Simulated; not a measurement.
# ScTaO4 (C2/c): the equilibrium volume

At what volume is ScTaO4 (C2/c) free of pressure?

Computed with an electronic-structure code (DFT PBEsol, scalar-relativistic, plane waves, PAW, unless a step's input says otherwise).

### Step 1. The starting structure

Symmetry: C2/c, No. 15, monoclinic system. The conventional cell has a = 6.819 Å, b = 10.740 Å, c = 4.933 Å, α = 90.00°, β = 130.15°, γ = 90.00°. Sc (site symmetry 2) has 8 O at 2.26 to 2.41 Å in its first shell of neighbours. O (site symmetry 1) is surrounded by 2 Ta at 1.89 to 2.25 Å and 2 Sc at 2.31 to 2.41 Å. O (site symmetry 1) has 1 Ta at 1.82 Å and 2 Sc at 2.26 to 2.31 Å in its first shell of neighbours. Around Ta (site symmetry 2) lie 6 O at 1.82 to 2.25 Å.

Coordinates:

```cif
data_structure
_symmetry_space_group_name_H-M 'P 1'
_symmetry_Int_Tables_number 1
_cell_length_a 6.3611
_cell_length_b 6.3611
_cell_length_c 4.9326
_cell_angle_alpha 110.217
_cell_angle_beta 110.217
_cell_angle_gamma 115.178
_cell_volume 138.07
loop_
_atom_site_label
_atom_site_type_symbol
_atom_site_fract_x
_atom_site_fract_y
_atom_site_fract_z
_atom_site_occupancy
Sc1 Sc 0.63222 0.36778 0.25000 1
Sc2 Sc 0.36778 0.63222 0.75000 1
O1 O 0.79149 0.72984 0.78893 1
O2 O 0.27016 0.20851 0.71107 1
O3 O 0.20851 0.27016 0.21107 1
O4 O 0.72984 0.79149 0.28893 1
O5 O 0.36324 0.94518 0.15989 1
O6 O 0.05482 0.63676 0.34011 1
O7 O 0.63676 0.05482 0.84011 1
O8 O 0.94518 0.36324 0.65989 1
Ta1 Ta 0.09926 0.90074 0.25000 1
Ta2 Ta 0.90074 0.09926 0.75000 1
```

### Step 2. At the starting volume (PBEsol, 4×4×6 mesh)

input.yaml reads:

```yaml
crystal:
  lattice:
    - [3.4094457747, -5.3701803276, -0.0010250536]
    - [3.4094457747, 5.3701803276, -0.0010250536]
    - [-3.1791900797, 0.0, 3.7713858247]
  atoms:
    - { symbol: Sc, position: [0.6322227372, 0.3677772628, 0.25] }
    - { symbol: Sc, position: [0.3677772628, 0.6322227372, 0.75] }
    - { symbol: O, position: [0.7914859515, 0.7298414321, 0.7889298457] }
    - { symbol: O, position: [0.2701585679, 0.2085140485, 0.7110701543] }
    - { symbol: O, position: [0.2085140485, 0.2701585679, 0.2110701543] }
    - { symbol: O, position: [0.7298414321, 0.7914859515, 0.2889298457] }
    - { symbol: O, position: [0.363243132, 0.9451780465, 0.1598884202] }
    - { symbol: O, position: [0.0548219535, 0.636756868, 0.3401115798] }
    - { symbol: O, position: [0.636756868, 0.0548219535, 0.8401115798] }
    - { symbol: O, position: [0.9451780465, 0.363243132, 0.6598884202] }
    - { symbol: Ta, position: [0.0992632576, 0.9007367424, 0.25] }
    - { symbol: Ta, position: [0.9007367424, 0.0992632576, 0.75] }
basis:
  ecutwfc: 420
kpoints:
  mp_grid: { grid: [4, 4, 6] }
hamiltonian:
  xc: pbesol
scf:
  occupations: { method: gaussian, width: 0.1 }
output:
  forces: true
  stress: true
  eigenvalues: true
```

The run is started by

```bash
$ dft run input.yaml --threads 8 --pin off --max-ram 14336MiB --backend cpu --events-out ev --progress --plain --runs-dir out
```

The log of the run:

```text
Warning: RAYON_NUM_THREADS=8 ignored (pool sized by the plan → 8); use --threads N
Engine: dft, aarch64-unknown-linux-gnu
Pseudopotentials: kind: paw
Pseudopotential: Sc, paw, valence charge 11, recommended cutoff 420 eV (normal), Sc.paw
Pseudopotential: O, paw, valence charge 6, recommended cutoff 420 eV (normal), O.paw
Pseudopotential: Ta, paw, valence charge 13, recommended cutoff 420 eV (normal), Ta.paw
Functional definition: PBEsol
  exchange = pbesol_x
  correlation = pbesol_c
Crystal: 12 atoms, lattice volume = 138.068 Å³
Basis set: ecut = 420 eV, 2691 PW (Γ), exchange–correlation on 90×90×72 points (8 copies of the dense FFT grid, shifted against one another)
Bands: 60, of which v1, the nominal top of the filled ones, is band 48 counted from 1 (47 counted from 0)
Symmetry: 4 space group operations
Space group: C2/c (ITA 15), of the structure as read, at distance tolerance 5.2e-5 Å
k-points: 34 of 96
Non-local potential: Sc, projectors of the file, l = 0: 3, l = 1: 2, l = 2: 3, l = 3: 1
Non-local potential: O, projectors of the file, l = 0: 2, l = 1: 2, l = 2: 1
Non-local potential: Ta, projectors of the file, l = 0: 3, l = 1: 2, l = 2: 2, l = 3: 1
PAW form: soft (Blöchl's): semilocal exchange-correlation on the pseudo side does not see the compensation charge
PAW frozen core: Sc, regenerated for the run's functional, and the local potential with it (the file was generated under x = pbe(κ = 0.804, μ = 0.2195149727645171), c = pbe(β = 0.06672455060314922))
PAW frozen core: O, regenerated for the run's functional, and the local potential with it (the file was generated under x = pbe(κ = 0.804, μ = 0.2195149727645171), c = pbe(β = 0.06672455060314922))
PAW frozen core: Ta, regenerated for the run's functional, and the local potential with it (the file was generated under x = pbe(κ = 0.804, μ = 0.2195149727645171), c = pbe(β = 0.06672455060314922))
PAW one-centre angular grid: Sc, 590 points (default); XC on 64 Gauss nodes
PAW one-centre angular grid: O, 110 points (default); XC on 64 Gauss nodes
PAW one-centre angular grid: Ta, 590 points (default); XC on 64 Gauss nodes
Initial density: superposition of atomic densities (neutral atoms: chi_scale 0, normalization atom), corrected by the library's trained network
Initial wavefunctions: pseudopotential atomic-orbital guess
Functional: x = pbesol(κ = 0.804, μ = 0.12345679012345678), c = pbesol(β = 0.046)
SCF iter   1: F=—  HF=-28339.638379 eV  |F-HF|=—  |Δ(HF+E_count)|=         —  Δρ=1.91e-2  dr2=4.28e-1  ethr=1.77e-3  ⟨swp⟩=5.8  Hψ=7752  notcnv=0
preconditioner: auto → Resta (q_TF=auto, 2.568 Å⁻¹)  ε∞=4.9  [insulator: Δε(μ)=3.384 eV  Ē_g=13.947 eV  σ=0.100 eV  W_gap=1.00  n_scr=36 (ndim 8)  ℏωp=27.5 eV  f_vac=0.021  D(μ)=0.00/eV (n_scr^D=0)  ε∞_Penn≈4.9]
SCF iter   2: F=—  HF=-28339.545248 eV  |F-HF|=—  |Δ(HF+E_count)|=   9.31e-2  Δρ=5.42e-3  dr2=2.81e-2  ethr=4.45e-4  ⟨swp⟩=2.0  Hψ=3492  notcnv=0  defer=226
SCF iter   3: F=—  HF=-28339.539707 eV  |F-HF|=—  |Δ(HF+E_count)|=   5.54e-3  Δρ=1.78e-3  dr2=2.85e-3  ethr=2.92e-5  ⟨swp⟩=2.0  Hψ=2747  notcnv=0  defer=124
automatic band count: iteration 3 solves 57 bands in place of 60: the levels show a gap, and the empty bands left out lie too high to hold charge; the band table lists the bands solved (type scf.n_extra_bands for more)
SCF iter   4: F=—  HF=-28339.539847 eV  |F-HF|=—  |Δ(HF+E_count)|=   1.40e-4  Δρ=5.99e-4  dr2=4.55e-4  ethr=2.97e-6  ⟨swp⟩=2.0  Hψ=3343  notcnv=0  defer=124
SCF iter   5: F=—  HF=-28339.539821 eV  |F-HF|=—  |Δ(HF+E_count)|=   2.64e-5  Δρ=2.16e-4  dr2=5.14e-5  ethr=4.73e-7  ⟨swp⟩=2.0  Hψ=2901  notcnv=0  defer=124
SCF iter   6: F=—  HF=-28339.539979 eV  |F-HF|=—  |Δ(HF+E_count)|=   1.59e-4  Δρ=5.20e-5  dr2=3.87e-6  ethr=5.35e-8  ⟨swp⟩=2.0  Hψ=2840  notcnv=0  defer=124
SCF iter   7: F=—  HF=-28339.539982 eV  |F-HF|=—  |Δ(HF+E_count)|=   2.32e-6  Δρ=1.58e-5  dr2=3.95e-7  ethr=4.03e-9  ⟨swp⟩=2.0  Hψ=2622  notcnv=0  defer=124
SCF iter   8: F=-28339.539982 eV  HF=-28339.539982 eV  |F-HF|=7.37e-9  |Δ(HF+E_count)|=   2.79e-7  Δρ=2.67e-6  dr2=9.75e-9  ethr=1.04e-10  ⟨swp⟩=10.3  Hψ=7949  notcnv=0
SCF 1 converged in 8 iterations: F = -28339.539982 eV  dr2 = 9.75e-9
SCF converged after 8 iterations
Free energy (F): -28339.539982 eV
Harris-Foulkes:  -28339.539982 eV  (|F-HF|=7.37e-9)
Internal energy: -28339.539982 eV  (E = F + TS)
E sigma→0 (E₀):  -28339.539982 eV
Fermi energy:    11.205549 eV
--- Per-component energies (eV) ---
  E_band       = -665.863599
  E_kinetic    = 2652.777364
  E_local      = -5654.516611  (includes V_loc(G=0)·N_el)
  E_nonlocal   = 581.256380
  E_hartree    = 1957.429254
  E_xc         = -1225.582571
  E_vxc        = -1415.234279  (∫ρ·V_xc dr)
  E_paw        = -19626.905487  (= ΣΔE_a)
  E_vpaw       = -745.024917  (= ΣTr[D̂ρ^β])
  E_aug_tail   = 0.020013  (compensation charges beyond the density's cutoff)
  E_ewald      = -7024.985970
  E_core_change = 0.967646  (= ΣΔE_core)
  E_smearing   = -0.000000  (= −TS)
  E_closure    = 0.000000  (closes the sum)
  Σ components = -28339.539982   (vs F -28339.539982, Δ=0.00e0)
--- Forces (eV/Å), atoms counted from 1 ---
  atom   1  Sc    -0.00000000    -0.37592634     0.00000000
  atom   2  Sc     0.00000000     0.37592634    -0.00000000
  atom   3  O     -0.81332588     0.27532325    -2.14280589
  atom   4  O      0.81332588     0.27532325     2.14280589
  atom   5  O      0.81332588    -0.27532325     2.14280589
  atom   6  O     -0.81332588    -0.27532325    -2.14280589
  atom   7  O      2.43200632    -1.53229020    -0.75571216
  atom   8  O     -2.43200632    -1.53229020     0.75571216
  atom   9  O     -2.43200632     1.53229020     0.75571216
  atom  10  O      2.43200632     1.53229020    -0.75571216
  atom  11  Ta     0.00000000     0.64177864    -0.00000000
  atom  12  Ta    -0.00000000    -0.64177864     0.00000000
  max |Σ_I F_I| component: 4.44e-16 eV/Å
--- Stress (GPa, compression-positive) ---
        0.315789      -0.000000      -4.064373
       -0.000000       1.467241       0.000000
       -4.064373       0.000000       2.125175
  P = ⅓ Tr σ = 1.3027 GPa (13.027 kbar)
--- Band table (eV; the first three rows and the last of 34) ---
  k-point 0: bands = ["-57.1714", "-57.1601", "-38.9224", "-38.9127", "-24.1250", "-24.0904", "-24.0284", "-23.9414", "-23.9373", "-23.9111", "-17.6201", "-17.6135", "-17.6094", "-17.5852", "-17.5437", "-17.5114", "-8.5039", "-7.1030", "-6.9586", "-6.9057", "-6.7152", "-6.5427", "-6.3769", "-6.3402", "4.3128", "4.3132", "4.5014", "4.6026", "4.6029", "4.9241", "5.7002", "5.9555", "6.3760", "6.7548", "6.9149", "7.1195", "7.2231", "7.4320", "7.4763", "7.4775", "8.0726", "8.2681", "8.3132", "8.3646", "8.8498", "8.8691", "8.9911", "9.4019", "13.0520", "13.4801", "13.5992", "13.9635", "14.0159", "14.0712", "14.2302", "14.3800", "14.5333"]
  k-point 1: bands = ["-57.1707", "-57.1608", "-38.9218", "-38.9133", "-24.1259", "-24.0962", "-24.0222", "-23.9510", "-23.9290", "-23.9103", "-17.6249", "-17.6221", "-17.5952", "-17.5853", "-17.5453", "-17.5137", "-8.3429", "-7.1702", "-7.0813", "-6.9883", "-6.6474", "-6.5459", "-6.4364", "-6.2675", "4.1482", "4.3820", "4.5848", "4.7911", "4.8475", "5.1666", "5.7715", "6.0576", "6.1450", "6.2562", "6.8747", "7.0298", "7.2629", "7.3235", "7.7463", "7.7601", "7.9740", "8.1610", "8.2547", "8.4512", "8.6744", "8.8981", "8.9272", "9.2024", "13.0993", "13.4966", "13.5864", "13.9002", "13.9432", "14.0999", "14.2788", "14.3997", "14.5959"]
  k-point 2: bands = ["-57.1686", "-57.1629", "-38.9200", "-38.9151", "-24.1258", "-24.1086", "-24.0067", "-23.9670", "-23.9193", "-23.9097", "-17.6312", "-17.6267", "-17.5848", "-17.5837", "-17.5422", "-17.5209", "-7.9598", "-7.4113", "-7.2621", "-7.0647", "-6.5554", "-6.5233", "-6.5095", "-6.2698", "4.3416", "4.5074", "4.6873", "5.1907", "5.2586", "5.4176", "5.5392", "5.8064", "5.8739", "6.4519", "6.7297", "7.1288", "7.2616", "7.4483", "7.7361", "7.8686", "7.9117", "8.0022", "8.1850", "8.2103", "8.3059", "8.6264", "8.9617", "8.9731", "13.0214", "13.4038", "13.5923", "13.6359", "13.9639", "14.0260", "14.2979", "14.2991", "14.4595"]
  k-point 33: bands = ["-57.1657", "-57.1657", "-38.9175", "-38.9175", "-24.1179", "-24.1179", "-23.9950", "-23.9950", "-23.9065", "-23.9065", "-17.6238", "-17.6238", "-17.5973", "-17.5973", "-17.5230", "-17.5230", "-7.5563", "-7.5563", "-7.1940", "-7.1940", "-6.6494", "-6.6494", "-6.4322", "-6.4322", "4.6134", "4.6134", "5.2420", "5.2420", "5.6173", "5.6173", "5.8262", "5.8262", "6.1843", "6.1843", "6.5627", "6.5627", "7.0434", "7.0434", "7.5577", "7.5577", "7.7890", "7.7890", "8.0971", "8.0971", "8.5347", "8.5347", "8.9966", "8.9966", "13.1612", "13.1612", "13.6561", "13.6561", "13.8855", "13.8855", "14.1770", "14.1770", "14.3774"]
```

Wall time 2.6 s (8 threads of Arm Neoverse V1, shared host); peak memory 0.83 GiB.

In short: volume 11.506 Å³/atom, pressure 1.30 GPa, gap on the mesh 3.61 eV.

### Step 3. Full relaxation (PBEsol, 4×4×6 mesh)

Changes to input.yaml since step 2:

```diff
@@ -30 +30,6 @@
   eigenvalues: true
+relax:
+  adjacent_minimum: "off"
+  f_tol: 0.05
+  max_steps: 50
+  cell: { stress_tol: 0.5 }
```

The run is started by

```bash
$ dft run input.yaml --threads 8 --pin off --max-ram 14336MiB --backend cpu --events-out ev --progress --plain --runs-dir out
```

The log of the run:

```text
Warning: RAYON_NUM_THREADS=8 ignored (pool sized by the plan → 8); use --threads N
[... 8 set-up lines as earlier in the session ...]
Crystal: 12 atoms, lattice volume = 138.068 Å³
Basis set: ecut = 420 eV, 2691 PW (Γ), exchange–correlation on 90×90×72 points (8 copies of the dense FFT grid, shifted against one another)
Bands: 60, of which v1, the nominal top of the filled ones, is band 48 counted from 1 (47 counted from 0)
[... 2 set-up lines as earlier in the session ...]
k-points: 34 of 96
[... 13 set-up lines as earlier in the session ...]
SCF iter   1: F=—  HF=-28339.638379 eV  |F-HF|=—  |Δ(HF+E_count)|=         —  Δρ=1.91e-2  dr2=4.28e-1  ethr=1.77e-3  ⟨swp⟩=5.8  Hψ=7752  notcnv=0
preconditioner: auto → Resta (q_TF=auto, 2.568 Å⁻¹)  ε∞=4.9  [insulator: Δε(μ)=3.384 eV  Ē_g=13.947 eV  σ=0.100 eV  W_gap=1.00  n_scr=36 (ndim 8)  ℏωp=27.5 eV  f_vac=0.021  D(μ)=0.00/eV (n_scr^D=0)  ε∞_Penn≈4.9]
SCF iter   2: F=—  HF=-28339.545248 eV  |F-HF|=—  |Δ(HF+E_count)|=   9.31e-2  Δρ=5.42e-3  dr2=2.81e-2  ethr=4.45e-4  ⟨swp⟩=2.0  Hψ=3492  notcnv=0  defer=226
SCF iter   3: F=—  HF=-28339.539704 eV  |F-HF|=—  |Δ(HF+E_count)|=   5.54e-3  Δρ=1.78e-3  dr2=2.85e-3  ethr=2.92e-5  ⟨swp⟩=2.0  Hψ=2747  notcnv=0  defer=226
SCF iter   4: F=—  HF=-28339.539852 eV  |F-HF|=—  |Δ(HF+E_count)|=   1.48e-4  Δρ=6.08e-4  dr2=4.71e-4  ethr=2.97e-6  ⟨swp⟩=2.0  Hψ=3277  notcnv=0  defer=226
SCF iter   5: F=—  HF=-28339.539823 eV  |F-HF|=—  |Δ(HF+E_count)|=   2.89e-5  Δρ=2.15e-4  dr2=5.07e-5  ethr=4.91e-7  ⟨swp⟩=2.0  Hψ=2901  notcnv=0  defer=226
SCF iter   6: F=—  HF=-28339.539979 eV  |F-HF|=—  |Δ(HF+E_count)|=   1.56e-4  Δρ=5.15e-5  dr2=3.77e-6  ethr=5.28e-8  ⟨swp⟩=2.0  Hψ=2912  notcnv=0  defer=226
SCF iter   7: F=—  HF=-28339.539982 eV  |F-HF|=—  |Δ(HF+E_count)|=   2.34e-6  Δρ=1.53e-5  dr2=3.67e-7  ethr=3.93e-9  ⟨swp⟩=2.0  Hψ=2622  notcnv=0  defer=226
SCF iter   8: F=-28339.539982 eV  HF=-28339.539982 eV  |F-HF|=7.47e-9  |Δ(HF+E_count)|=   2.65e-7  Δρ=2.53e-6  dr2=8.91e-9  ethr=1.04e-10  ⟨swp⟩=9.1  Hψ=8251  notcnv=0
SCF 1 converged in 8 iterations: F = -28339.539982 eV  dr2 = 8.91e-9
relax step   1: F+E_penalty+E_count = -28339.53998206 eV  Δ(F+E_penalty+E_count) = +0.000e0 eV  max|allowed force component| = 2.432e0 eV/Å  Δτ_max = 0.0000 Å  P = +1.303 GPa  Ω = 138.068 Å³  (8 SCF iters, dr2 threshold 1.00e-7 eV, accepted)
[... from here on, the SCF cycles and remarks between the steps are left out ...]
relax step   2: F+E_penalty+E_count = -28340.53925396 eV  Δ(F+E_penalty+E_count) = -9.993e-1 eV  max|allowed force component| = 3.198e-1 eV/Å  Δτ_max = 0.1114 Å  P = +1.790 GPa  Ω = 129.395 Å³  energy of the carried Pulay correction = +4.095e-2 eV  (8 SCF iters, dr2 threshold 1.20e-6 eV, accepted)
relax step   3: F+E_penalty+E_count = -28340.61930458 eV  Δ(F+E_penalty+E_count) = -8.005e-2 eV  max|allowed force component| = 1.477e-1 eV/Å  Δτ_max = 0.0347 Å  P = -0.179 GPa  Ω = 130.704 Å³  energy of the carried Pulay correction = +3.460e-2 eV  (6 SCF iters, dr2 threshold 1.20e-6 eV, accepted)
relax step   4: F+E_penalty+E_count = -28340.63601998 eV  Δ(F+E_penalty+E_count) = -1.672e-2 eV  max|allowed force component| = 8.222e-2 eV/Å  Δτ_max = 0.0141 Å  P = -0.241 GPa  Ω = 130.696 Å³  energy of the carried Pulay correction = +3.464e-2 eV  (5 SCF iters, dr2 threshold 1.20e-6 eV, accepted)
relax step   5: F+E_penalty+E_count = -28340.64994390 eV  Δ(F+E_penalty+E_count) = -1.392e-2 eV  max|allowed force component| = 5.503e-2 eV/Å  Δτ_max = 0.0232 Å  P = +0.112 GPa  Ω = 130.244 Å³  energy of the carried Pulay correction = +3.683e-2 eV  (6 SCF iters, dr2 threshold 1.20e-6 eV, accepted)
relax step   6: F+E_penalty+E_count = -28340.65141056 eV  Δ(F+E_penalty+E_count) = -1.467e-3 eV  max|allowed force component| = 7.880e-2 eV/Å  Δτ_max = 0.0163 Å  P = -0.496 GPa  Ω = 130.799 Å³  energy of the carried Pulay correction = +3.414e-2 eV  (7 SCF iters, dr2 threshold 1.89e-7 eV, accepted)
relax step   7: F+E_penalty+E_count = -28340.65642517 eV  Δ(F+E_penalty+E_count) = -5.015e-3 eV  max|allowed force component| = 4.210e-2 eV/Å  Δτ_max = 0.0250 Å  P = +0.110 GPa  Ω = 130.571 Å³  energy of the carried Pulay correction = +3.525e-2 eV  (6 SCF iters, dr2 threshold 1.20e-6 eV, accepted)
relax step   8: F+E_penalty+E_count = -28340.63145479 eV  Δ(F+E_penalty+E_count) = +2.497e-2 eV  max|allowed force component| = 4.278e-2 eV/Å  Δτ_max = 0.0000 Å  P = -0.238 GPa  Ω = 130.571 Å³  stress off target by 3.98e-1 GPa  SCF on the basis re-selected at this cell (its energy is not comparable with the rows above)  (6 SCF iters)
basis re-selected at this cell: Δ(F+E_penalty+E_count) = +2.497e-2 eV, ΔP = -0.348 GPa vs the last step (what re-selecting the basis moved, of the pressure what is left beyond the Pulay correction that the steps carried, after the strain that the cell walked since its last selection, with what the two solves' SCF thresholds leave and, on support functions, any second-order correction that the steps lacked; it is no measure of the basis error at this ecutwfc). This SCF's stress stands 3.98e-1 GPa from its target on what of the cell is left free (relax.cell.stress_tol is 5.00e-1 GPa) and its largest allowed force component is 4.28e-2 eV/Å (relax.f_tol is 5.00e-2 eV/Å): within both
SCF converged after 6 iterations
Free energy (F): -28340.631455 eV
Harris-Foulkes:  -28340.631455 eV  (|F-HF|=2.73e-10)
Internal energy: -28340.631455 eV  (E = F + TS)
E sigma→0 (E₀):  -28340.631455 eV
Fermi energy:    12.106241 eV
--- Per-component energies (eV) ---
  E_band       = -580.735010
  E_kinetic    = 2655.587043
  E_local      = -5261.127357  (includes V_loc(G=0)·N_el)
  E_nonlocal   = 579.133561
  E_hartree    = 1803.582720
  E_xc         = -1227.257223
  E_vxc        = -1417.709470  (∫ρ·V_xc dr)
  E_paw        = -19625.764594  (= ΣΔE_a)
  E_vpaw       = -743.803749  (= ΣTr[D̂ρ^β])
  E_aug_tail   = 0.019979  (compensation charges beyond the density's cutoff)
  E_ewald      = -7265.773230
  E_core_change = 0.967646  (= ΣΔE_core)
  E_smearing   = -0.000000  (= −TS)
  E_closure    = 0.000000  (closes the sum)
  Σ components = -28340.631455   (vs F -28340.631455, Δ=0.00e0)
--- Forces (eV/Å), atoms counted from 1 ---
  atom   1  Sc     0.00000000     0.00961913     0.00000000
  atom   2  Sc    -0.00000000    -0.00961913    -0.00000000
  atom   3  O      0.00535366     0.00378477    -0.01327236
  atom   4  O     -0.00535366     0.00378477     0.01327236
  atom   5  O     -0.00535366    -0.00378477     0.01327236
  atom   6  O      0.00535366    -0.00378477    -0.01327236
  atom   7  O     -0.01338986     0.01481695     0.00426038
  atom   8  O      0.01338986     0.01481695    -0.00426038
  atom   9  O      0.01338986    -0.01481695    -0.00426038
  atom  10  O     -0.01338986    -0.01481695     0.00426038
  atom  11  Ta     0.00000000    -0.04277695    -0.00000000
  atom  12  Ta    -0.00000000     0.04277695     0.00000000
  max |Σ_I F_I| component: 1.73e-18 eV/Å
--- Stress (GPa, compression-positive) ---
       -0.201424       0.000000      -0.069197
        0.000000      -0.397669      -0.000000
       -0.069197      -0.000000      -0.114507
  P = ⅓ Tr σ = -0.2379 GPa (-2.379 kbar)
--- Band table (eV; the first three rows and the last of 34) ---
  k-point 0: bands = ["-56.8642", "-56.8546", "-37.1749", "-37.1584", "-23.6156", "-23.6051", "-23.5634", "-23.5024", "-23.4681", "-23.4342", "-16.0007", "-15.9875", "-15.9696", "-15.9533", "-15.8883", "-15.8325", "-7.7887", "-6.2553", "-6.1245", "-6.0976", "-6.0031", "-5.7695", "-5.6256", "-5.4934", "5.1037", "5.1200", "5.2514", "5.3799", "5.3860", "5.6802", "6.2424", "6.3630", "7.3040", "7.4310", "7.7625", "7.9414", "8.0972", "8.2464", "8.2564", "8.6320", "8.6685", "9.1462", "9.1574", "9.4718", "9.7591", "9.8271", "9.8892", "10.1972", "14.4074", "14.4811", "14.5831", "15.0487", "15.1572", "15.3888", "15.4779", "15.5454", "15.8650", "15.9923", "16.2203", "16.2541"]
[... 3 lines left out ...]
--- Relaxed structure (7 steps of the walk, 7 accepted, 1 SCFs on fresh bases) ---
  F+E_penalty+E_count = -28340.63145479 eV   max|allowed force component| = 4.278e-2 eV/Å   (the final SCF, on the basis selected at the relaxed cell)
  cell:  # Å, volume = 130.5709 Å³
    - [3.3654756264489696, -5.2778089912717645, -0.058853319675955695]
    - [3.3654756264489696, 5.2778089912717645, -0.05885331967595575]
    - [-3.2021686334580832, -8.857317674850722e-18, 3.731496012120041]
  atoms:
    - { symbol: Sc, position: [0.6345589927569625, 0.3654410072430376, 0.24999999999999994] }
    - { symbol: Sc, position: [0.36544100724303763, 0.6345589927569625, 0.75] }
    - { symbol: O, position: [0.7835935044907756, 0.7183695243124327, 0.7615344991369827] }
    - { symbol: O, position: [0.28163047568756716, 0.21640649550922433, 0.7384655008630172] }
    - { symbol: O, position: [0.2164064955092243, 0.2816304756875672, 0.23846550086301724] }
    - { symbol: O, position: [0.7183695243124326, 0.7835935044907754, 0.26153449913698273] }
    - { symbol: O, position: [0.38884478205898787, 0.9615777533478768, 0.16856447599645394] }
    - { symbol: O, position: [0.03842224665212324, 0.6111552179410122, 0.33143552400354603] }
    - { symbol: O, position: [0.6111552179410124, 0.03842224665212329, 0.831435524003546] }
    - { symbol: O, position: [0.9615777533478767, 0.38884478205898776, 0.6685644759964539] }
    - { symbol: Ta, position: [0.10391766626633443, 0.8960823337336655, 0.24999999999999994] }
    - { symbol: Ta, position: [0.8960823337336656, 0.10391766626633447, 0.75] }
```

Run time: 23 s. Hardware: 8 threads of Arm Neoverse V1, shared host; peak memory 0.86 GiB.

Relaxation path:

| step | energy from step 1 (meV/atom) | largest force component (eV/Å) | pressure (GPa) | volume (Å³/atom) |
| --- | --- | --- | --- | --- |
| 1 | 0.0 | 2.432 | 1.30 | 11.506 |
| 2 | -83.3 | 0.320 | 1.79 | 10.783 |
| 3 | -89.9 | 0.148 | -0.18 | 10.892 |
| 4 | -91.3 | 0.082 | -0.24 | 10.891 |
| 5 | -92.5 | 0.055 | 0.11 | 10.854 |
| 6 | -92.6 | 0.079 | -0.50 | 10.900 |
| 7 | -93.0 | 0.042 | 0.11 | 10.881 |
| 8 | -91.0 | 0.043 | -0.24 | 10.881 |

Step 1 is the start. Step 8 repeats the geometry before it on a plane-wave basis chosen anew for the final cell, which shifts the energy by +2.1 meV/atom. The run keeps the 4 symmetry operations that it found, so it can't reach a distortion that breaks them.

Result: volume 10.881 Å³/atom, pressure -0.24 GPa, mesh gap 3.82 eV.

(Part 1 of 2 ends here.)
